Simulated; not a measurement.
Below is the output of a Python script on the program through its Python package that makes a single point from a YAML input of SbSBr, space group Pnma. Write a script that gives it. Use: PBE, PAW, cutoff 517 eV, 2×4×2 k-points, fixed occupations.

Contents of `input.yaml`:
```yaml
crystal:
  lattice:
    - [8.2, 0.0, 0.0]
    - [0.0, 3.95, 0.0]
    - [0.0, 0.0, 9.7]
  atoms:
    - { symbol: Sb, position: [0.12, 0.25, 0.855] }
    - { symbol: Sb, position: [0.88, 0.75, 0.145] }
    - { symbol: Sb, position: [0.62, 0.25, 0.645] }
    - { symbol: Sb, position: [0.38, 0.75, 0.355] }
    - { symbol: S, position: [0.825, 0.25, 0.92] }
    - { symbol: S, position: [0.175, 0.75, 0.08] }
    - { symbol: S, position: [0.325, 0.25, 0.58] }
    - { symbol: S, position: [0.675, 0.75, 0.42] }
    - { symbol: Br, position: [0.515, 0.25, 0.165] }
    - { symbol: Br, position: [0.485, 0.75, 0.835] }
    - { symbol: Br, position: [0.015, 0.25, 0.335] }
    - { symbol: Br, position: [0.985, 0.75, 0.665] }
kpoints:
  mp_grid: { grid: [2, 4, 2] }
hamiltonian:
  xc: pbe
scf:
  occupations: { method: fixed }
basis:
  ecutwfc: "38 Ry"
output:
  stress: true
  eigenvalues: true
```

```console
$ python yaml_run.py
F = E - TS               -40682.44849 eV
E                        -40682.44849 eV
Harris-Foulkes           -40682.44849 eV
Fermi level                   6.40169 eV
gap on the k mesh: 1.289 eV
lowest empty less highest filled band, by band count: 1.289 eV
levels less the Fermi level (eV) at the first k-points
k = (0.000, 0.000, 0.000)
    -29.398 -29.398 -29.397 -29.396 -29.381 -29.381 -29.380 -29.380 -29.311 -29.310 -29.307 -29.307 -29.304 -29.304 -29.301 -29.301 -29.291 -29.290 -29.288 -29.288 -15.029 -14.730 -14.722 -14.547 -12.822 -12.650 -11.782 -11.715 -9.181 -8.789 -8.568 -7.309 -4.220 -3.976 -3.820 -3.431 -3.426 -3.370 -3.265 -2.605 -2.560 -2.534 -2.246 -2.148 -2.006 -1.922 -1.640 -1.633 -1.518 -1.434 -1.167 -0.975 -0.870 -0.608 -0.577 0.000 1.801 1.936 2.011 2.015 2.251 2.413 2.914 3.075 3.313
k = (0.000, 0.000, -0.500)
    -29.398 -29.398 -29.397 -29.397 -29.381 -29.381 -29.380 -29.380 -29.310 -29.310 -29.307 -29.307 -29.304 -29.304 -29.301 -29.301 -29.291 -29.291 -29.288 -29.288 -14.904 -14.904 -14.624 -14.624 -12.706 -12.706 -11.754 -11.754 -9.166 -9.166 -7.792 -7.792 -4.115 -4.115 -3.790 -3.790 -3.011 -3.011 -2.988 -2.988 -2.527 -2.527 -2.343 -2.343 -2.103 -2.103 -1.789 -1.789 -1.184 -1.184 -0.794 -0.794 -0.735 -0.735 -0.526 -0.526 1.579 1.579 1.941 1.941 2.851 2.851 2.944 2.944 3.077
k = (0.000, 0.250, 0.000)
    -29.393 -29.393 -29.392 -29.392 -29.383 -29.383 -29.382 -29.382 -29.312 -29.311 -29.309 -29.309 -29.303 -29.302 -29.301 -29.301 -29.289 -29.289 -29.287 -29.287 -14.793 -14.572 -14.567 -14.438 -12.557 -12.537 -11.832 -11.749 -9.052 -8.707 -8.480 -7.477 -4.699 -4.549 -3.977 -3.964 -3.805 -3.617 -3.497 -3.415 -3.091 -2.967 -2.904 -2.507 -2.198 -2.091 -2.087 -2.041 -1.455 -1.269 -1.208 -1.183 -0.888 -0.797 -0.479 -0.115 1.597 1.843 1.887 2.298 2.310 2.494 2.956 2.978 3.165
```

One script that gives this output:

`yaml_run.py`
```python
# -*- coding: utf-8 -*-
import dft as az

planned = az.Session.from_deck("input.yaml").plan(threads=1, pin="off")
out = planned.execute()
r = out.report

print("%-22s %14.5f eV" % ("F = E - TS", r["free_energy_ev"]))
print("%-22s %14.5f eV" % ("E", r["internal_energy_ev"]))
print("%-22s %14.5f eV" % ("Harris-Foulkes", r["harris_foulkes_ev"]))
print("%-22s %14.5f eV" % ("Fermi level", r["fermi_energy_ev"]))

gap = None if "band_edges_ev" not in r else r["band_edges_ev"][1] - r["band_edges_ev"][0]
print("gap on the k mesh:", "withheld (metal, or smearing too wide to tell)" if gap is None else f"{gap:.3f} eV")
print("lowest empty less highest filled band, by band count:", round(r["gap_by_band_count_ev"], 3), "eV")

fermi = r["fermi_energy_ev"]
print("levels less the Fermi level (eV) at the first k-points")
for k, levels in list(zip(r["kpoints_frac"], r["eigenvalues_ev"]))[:3]:
    print("k = ({:.3f}, {:.3f}, {:.3f})".format(*k))
    print("   ", " ".join(f"{e - fermi:.3f}" for e in levels))
```

Absolute energies stand on the zero of these potentials, so only differences at equal settings mean something. A total without «per atom» is that of the cell as typed. Semilocal gaps usually lie well under measured ones. The computed bands are complete only to about 2.9 eV above the Fermi level. Only differences from the Fermi energy are physical; the zero of the scale is a convention. The starting cell is as deposited in a crystallographic database; the results hold for this polymorph, which needn't be the stable one. Gaps and levels are Kohn-Sham values on a finite set of k-points, without spin-orbit coupling. Hardware and time: 12 s on 1 thread of Intel(R) Xeon(R) Platinum 8488C (Sapphire Rapids) (shared host), peak memory 0.75 GiB.

(A comment or docstring line of the script was reworded after the run, the code is as it ran; lines on the test bed's own set-up are left out of the output.)
